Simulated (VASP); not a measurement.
# Ti2O (P-3m1) in VASP: a series of runs, part 2 of 3

VASP 6.6.1. Earlier steps stand in the parts before.

## (3) Relaxation of cell and atoms, PBE

This run uses another cell than the first one, of 12.31 Å³/atom, 1.062 times its volume.

File INCAR:

```
SYSTEM = Ti2O
  PREC = Accurate
  ENCUT = 520
  EDIFF = 1E-7
  ISMEAR = 0
  SIGMA = 0.1
  LREAL = .FALSE.
  LASPH = .TRUE.
  NELM = 120
  ALGO = Normal
  ISIF = 3
  LWAVE = .FALSE.
  LCHARG = .FALSE.
  GGA = PE
  IBRION = 2
  NSW = 60
  EDIFFG = -0.005
  POTIM = 0.3
```

File KPOINTS:

```
Automatic mesh
0
G
  10 10 6
  0 0 0
```

File POSCAR:

```
Ti2O                                    
1.0
    2.9770040535      0.0000000000      0.0000000000
   -1.4885020267      2.5781611334     -0.0000000000
   -0.0000000000      0.0000000000      4.8134694601
  Ti              O             
     2     1
Direct
     0.6666666699999979    0.3333333300000021    0.2670007199797635
     0.3333333300000021    0.6666666699999979    0.7329992800202364
     0.0000000000000000    0.0000000000000000    0.0000000000000000
```

Potentials or basis: VASP PAW PBE potentials, release 64 (Ti_sv, O).

Run with:

```console
$ cat potpaw_PBE.64/Ti_sv/POTCAR potpaw_PBE.64/O/POTCAR > POTCAR
$ mpirun -np 1 vasp_std > vasp.out
```

OUTCAR:

```text
SYSTEM = Ti2O
   PREC = Accurate
   ENCUT = 520
   EDIFF = 1E-7
   ISMEAR = 0
   LREAL = .FALSE.
   LASPH = .TRUE.
   NELM = 120
   ISIF = 3
   GGA = PE
   IBRION = 2
   NSW = 60
   EDIFFG = -0.005
   POTIM = 0.3

 ion  position               nearest neighbor table
   1  0.667  0.333  0.267-   3 2.15   3 2.15   3 2.15   2 2.83   2 2.83   2 2.83
   2  0.333  0.667  0.733-   3 2.15   3 2.15   3 2.15   1 2.83   1 2.83   1 2.83
   3  0.000  0.000  0.000-   1 2.15   2 2.15   2 2.15   1 2.15   1 2.15   2 2.15

  LATTYP: Found a hexagonal cell.
 ALAT       =     2.9770040535
 C/A-ratio  =     1.6168837441

  Lattice vectors:

 A1 = (   2.9770040535,   0.0000000000,   0.0000000000)
 A2 = (  -1.4885020267,   2.5781611334,   0.0000000000)
 A3 = (   0.0000000000,   0.0000000000,   4.8134694601)

Analysis of symmetry for initial positions (statically):
=====================================================================
 Subroutine PRICEL returns:
 Original cell was already a primitive cell.

 Routine SETGRP: Setting up the symmetry group for a
 hexagonal supercell.
[... 219 lines left out ...]

 E-fermi :   9.7189     XC(G=0): -12.2035

 val. band max:        9.6962122561   @ k =   0.4000   0.0000   0.3333
 cond. band min:       9.7521678462   @ k =   0.1000   0.0000   0.3333
 fundamental gap:      0.0559555901
 Fermi energy:         9.7188530893

 k-point     1 :       0.0000    0.0000    0.0000
  band No.  band energies     occupation
      1     -47.5371      2.00000
      2     -47.4205      2.00000
      3     -24.1536      2.00000
      4     -23.5483      2.00000
      5     -23.5483      2.00000
      6     -23.4678      2.00000
[... 505 lines left out ...]
      6     -23.6790      2.00000
[... 11 lines left out ...]
     18      12.3246      0.00000
     19      12.3880      0.00000

 [... further k-points ...]

------------------------ aborting loop because EDIFF is reached ----------------------------------------

  FORCE on cell =-STRESS in cart. coord.  units (eV):
  Direction    XX          YY          ZZ          XY          YZ          ZX
  --------------------------------------------------------------------------------------
  -------------------------------------------------------------------------------------
  Total       -0.0020247     -0.0020247     -0.0027473     -0.0000000      0.0000000      0.0000000
  in kB       -0.0877589     -0.0877589     -0.1190791     -0.0000000      0.0000000      0.0000000
  external PRESSURE =      -0.0981990 kB  Pullay stress =       0.0000000 kB

 VOLUME and BASIS-vectors are now :
 -----------------------------------------------------------------------------
  energy-cutoff  :      520.00
  volume of cell :       36.96
      direct lattice vectors                 reciprocal lattice vectors
     2.977551332  0.000000000 -0.000000000     0.335846435  0.193901030  0.000000000
    -1.488775666  2.578635091  0.000000000    -0.000000000  0.387802060 -0.000000000
    -0.000000000  0.000000000  4.814202168     0.000000000 -0.000000000  0.207718738

 POSITION                                       TOTAL-FORCE (eV/Angst)
 -----------------------------------------------------------------------------------
      1.48878      0.85955      1.28545         0.000000     -0.000000     -0.000000
     -0.00000      1.71909      3.52875        -0.000000      0.000000      0.000000
      0.00000      0.00000      0.00000        -0.000000      0.000000      0.000000
 -----------------------------------------------------------------------------------
    total drift:                               -0.000000     -0.000000      0.000000

  FREE ENERGIE OF THE ION-ELECTRON SYSTEM (eV)
  ---------------------------------------------------
  free  energy   TOTEN  =       -26.0606262069 eV

  energy  without entropy=      -26.0554345881  energy(sigma->0) =      -26.05803040

 reached required accuracy - stopping structural energy minimisation
```

OSZICAR:

```text
N       E                     dE             d eps       ncg     rms          rms(c)
DAV:   1     0.342565964904E+03    0.34257E+03   -0.15854E+04  2744   0.197E+03
DAV:   2     0.176762655418E+02   -0.32489E+03   -0.31708E+03  2754   0.533E+02
[... 15 lines left out ...]
DAV:   1    -0.260607041922E+02   -0.82653E-04   -0.22846E-03  2985   0.660E-01    0.730E-02
DAV:   2    -0.260606360394E+02    0.68153E-04   -0.39064E-04  3994   0.219E-01    0.289E-02
DAV:   3    -0.260606256329E+02    0.10406E-04   -0.77953E-05  3688   0.711E-02    0.828E-03
DAV:   4    -0.260606256620E+02   -0.29025E-07   -0.14692E-05  4201   0.275E-02    0.370E-03
DAV:   5    -0.260606258294E+02   -0.16742E-06   -0.13207E-06  3900   0.806E-03    0.222E-03
DAV:   6    -0.260606262734E+02   -0.44400E-06   -0.19625E-06  3881   0.814E-03    0.227E-03
DAV:   7    -0.260606262069E+02    0.66500E-07   -0.12360E-07  2118   0.318E-03
   2 F= -.26060626E+02 E0= -.26058030E+02  d E =-.457710E-05
```

Run time: 72 s. Hardware: 1 thread of Intel Xeon Platinum 8259CL at 2.50GHz (Skylake/Cascade Lake), shared host; peak memory 0.18 GiB.

Results:

```yaml
Free_energy: -26.0606 eV
Relaxed_volume: 12.32 Å³/atom
Relaxed_cell: a = 2.978 Å, b = 2.978 Å, c = 4.814 Å, α = 90.00°, β = 90.00°, γ = 120.00°
Space_group_after_relaxing_to_0.05_Å: P-3m1 (No. 164)
Energy_gained_by_relaxing: 0.0 meV/atom
Ionic_steps: 2
Pressure_after_relaxing: 0.0 GPa
Band_gap_on_the_k_mesh: none (metal or under the smearing width)
```

Final structure:
```
Ti O
1.0
     2.97755    0.00000    0.00000
    -1.48878    2.57864    0.00000
     0.00000    0.00000    4.81420
Ti O
2 1
Direct
  0.66667 0.33333 0.26701
  0.33333 0.66667 0.73299
  0.00000 0.00000 0.00000
```

Levels at points of the mesh, in eV from the Fermi level:
| k point | band 11 | band 12 | band 13 | band 14 | band 15 | band 16 | band 17 | band 18 | band 19 |
| --- | --- | --- | --- | --- | --- | --- | --- | --- | --- |
| (0.00, 0.00, 0.00) | -5.95 | -5.95 | -3.73 | -0.15 | 0.20 | 0.54 | 0.54 | 1.07 | 1.07 |
| (0.50, 0.00, 0.00) | -6.84 | -6.38 | -2.53 | -1.29 | -0.53 | 1.15 | 1.70 | 2.72 | 2.78 |
| (0.00, 0.00, 0.50) | -6.01 | -6.01 | -1.82 | -1.65 | 0.14 | 0.14 | 1.19 | 1.88 | 1.88 |
| (0.50, 0.00, 0.50) | -6.87 | -6.31 | -1.59 | -1.25 | -0.56 | -0.31 | 0.99 | 2.62 | 2.83 |

Caveat: semilocal functionals often make such compounds metallic where correlation or magnetic order opens a gap, which also shifts bond lengths.

## (4) Relaxation of cell and atoms, PBE

File INCAR:

```
SYSTEM = Ti2O
ALGO     = Normal         ! electronic algorithm
EDIFF    = 1E-6           ! SCF threshold, eV
EDIFFG   = -0.01          ! ionic threshold
ENCUT    = 520            ! plane-wave cutoff, eV
GGA      = PE             ! functional
IBRION   = 2              ! ionic algorithm
ISIF     = 3              ! what is computed and relaxed
ISMEAR   = 0              ! smearing method
LASPH    = .True.         ! aspherical terms in the spheres
LCHARG   = .False.        ! write CHGCAR
LREAL    = .False.        ! projectors in reciprocal space
LWAVE    = .False.        ! write WAVECAR
NELM     = 120            ! most SCF steps
NSW      = 90             ! ionic steps
PREC     = Accurate       ! precision mode
SIGMA    = 0.1            ! smearing width, eV
```

File KPOINTS:

```
k-points
0
Gamma
  10 10 6
  0 0 0
```

File POSCAR:

```
Ti2O
1.0
    2.9194000000      0.0000000000      0.0000000000
   -1.4597000000      2.5282745600      0.0000000000
    0.0000000000      0.0000000000      4.7130000000
Ti O
2 1
Direct
    0.6666666700      0.3333333300      0.2787400000
    0.3333333300      0.6666666700      0.7212600000
    0.0000000000      0.0000000000      0.0000000000
```

Run with:

```console
$ cat potpaw_PBE.64/Ti_sv/POTCAR potpaw_PBE.64/O/POTCAR > POTCAR
$ mpirun -np 1 vasp_std > vasp.out
```

It took 1.8 min on 1 thread of Intel Xeon 6975P-C (Granite Rapids), shared host; peak memory 0.19 GiB.

The run converged. Its results:

- Free energy: -26.0581 eV
- Relaxed volume: 12.31 Å³/atom
- Relaxed cell: a = 2.977 Å, b = 2.977 Å, c = 4.813 Å, α = 90.00°, β = 90.00°, γ = 120.00°
- Space group after relaxing (to 0.05 Å): P-3m1 (No. 164)
- Energy gained by relaxing: 43.6 meV/atom
- Ionic steps: 10
- Pressure after relaxing: 0.0 GPa
- Band gap on the k mesh: none (metal or under the smearing width)

Forces on the atoms (eV/Å):
```
Ti   0.000  0.000  0.002
Ti   0.000  0.000 -0.002
O    0.000  0.000  0.000
```

The path:
| step | energy change (eV) | largest force (eV/Å) | pressure (GPa) | volume (Å³) |
| --- | --- | --- | --- | --- |
| 1 | 0.0000 | 1.0569 | 12.09 | 34.79 |
| 2 | -0.0409 | 0.0765 | -10.44 | 39.37 |
| 3 | -0.1184 | 0.4106 | -1.65 | 37.21 |
| 4 | -0.1184 | 0.4206 | -1.42 | 37.16 |
| 5 | -0.1292 | 0.0537 | 0.44 | 36.83 |
| 6 | -0.1292 | 0.0295 | 0.57 | 36.81 |
| 7 | -0.1307 | 0.0034 | -0.15 | 36.97 |
| 8 | -0.1308 | 0.0016 | -0.31 | 37.01 |
| 9 | -0.1309 | 0.0020 | 0.18 | 36.91 |
| 10 | -0.1309 | 0.0022 | 0.01 | 36.94 |

Final structure:
```
Ti O
1.0
     2.97700    0.00000    0.00000
    -1.48850    2.57816    0.00000
     0.00000    0.00000    4.81347
Ti O
2 1
Direct
  0.66667 0.33333 0.26700
  0.33333 0.66667 0.73300
  0.00000 0.00000 0.00000
```

Levels at points of the mesh, in eV from the Fermi level:
```tsv
k point	band 13	band 14	band 15	band 16	band 17	band 18
(0.00, 0.00, 0.00)	-3.73	-0.15	0.20	0.54	0.54	1.07
(0.50, 0.00, 0.00)	-2.54	-1.29	-0.53	1.15	1.70	2.73
(0.00, 0.00, 0.50)	-1.82	-1.65	0.14	0.14	1.19	1.88
(0.50, 0.00, 0.50)	-1.59	-1.25	-0.56	-0.31	0.99	2.62
```

Caveat: semilocal functionals often make such compounds metallic where correlation or magnetic order opens a gap, which also shifts bond lengths. Zero-point motion and thermal expansion aren't in these numbers.

## (5) Relaxation of cell and atoms, PBE

This run uses another cell than the first one, of 12.31 Å³/atom, 1.062 times its volume.

INCAR: that of step 4 with these lines changed.

```diff
@@ -2,4 +2,4 @@
 ALGO     = Normal         ! electronic algorithm
-EDIFF    = 1E-6           ! SCF threshold, eV
-EDIFFG   = -0.01          ! ionic threshold
+EDIFF    = 1E-7           ! SCF threshold, eV
+EDIFFG   = -0.005         ! ionic threshold
 ENCUT    = 520            ! plane-wave cutoff, eV
@@ -14,3 +14,4 @@
 NELM     = 120            ! most SCF steps
-NSW      = 90             ! ionic steps
+NSW      = 60             ! ionic steps
+POTIM    = 0.3            ! step
 PREC     = Accurate       ! precision mode
```

KPOINTS is that of step 4.

File POSCAR:

```
Ti2O                                    
1.0
    2.9770040535      0.0000000000      0.0000000000
   -1.4885020267      2.5781611334     -0.0000000000
   -0.0000000000      0.0000000000      4.8134694601
  Ti              O             
     2     1
Direct
     0.6666666699999979    0.3333333300000021    0.2670007199797635
     0.3333333300000021    0.6666666699999979    0.7329992800202364
     0.0000000000000000    0.0000000000000000    0.0000000000000000
```

Run with:

```console
$ cat potpaw_PBE.64/Ti_sv/POTCAR potpaw_PBE.64/O/POTCAR > POTCAR
$ mpirun -np 1 vasp_std > vasp.out
```

Run time: 27 s. Hardware: 1 thread of Intel Xeon 6975P-C (Granite Rapids), shared host; peak memory 0.18 GiB.

Results (log left out):

```
Free energy                            : -26.0606 eV
Relaxed volume                         : 12.32 Å³/atom
Relaxed cell                           : a = 2.978 Å, b = 2.978 Å, c = 4.814 Å, α = 90.00°, β = 90.00°, γ = 120.00°
Space group after relaxing (to 0.05 Å) : P-3m1 (No. 164)
Energy gained by relaxing              : 0.0 meV/atom
Ionic steps                            : 2
Pressure after relaxing                : 0.0 GPa
Band gap on the k mesh                 : none (metal or under the smearing width)
```

Final structure:
```
Ti O
1.0
     2.97755    0.00000    0.00000
    -1.48878    2.57864    0.00000
     0.00000    0.00000    4.81420
Ti O
2 1
Cartesian
  1.4888 0.8595 1.2854
  0.0000 1.7191 3.5288
  0.0000 0.0000 0.0000
```

Levels at points of the mesh, in eV from the Fermi level:
```tsv
k point	band 11	band 12	band 13	band 14	band 15	band 16	band 17	band 18	band 19
(0.00, 0.00, 0.00)	-5.95	-5.95	-3.73	-0.15	0.20	0.54	0.54	1.07	1.07
(0.50, 0.00, 0.00)	-6.84	-6.38	-2.53	-1.29	-0.53	1.15	1.70	2.72	2.78
(0.00, 0.00, 0.50)	-6.01	-6.01	-1.82	-1.65	0.14	0.14	1.19	1.88	1.88
(0.50, 0.00, 0.50)	-6.87	-6.31	-1.59	-1.25	-0.56	-0.31	0.99	2.62	2.83
```

Caveat: semilocal functionals often make such compounds metallic where correlation or magnetic order opens a gap, which also shifts bond lengths.

(Continued in part 3 of 3.)
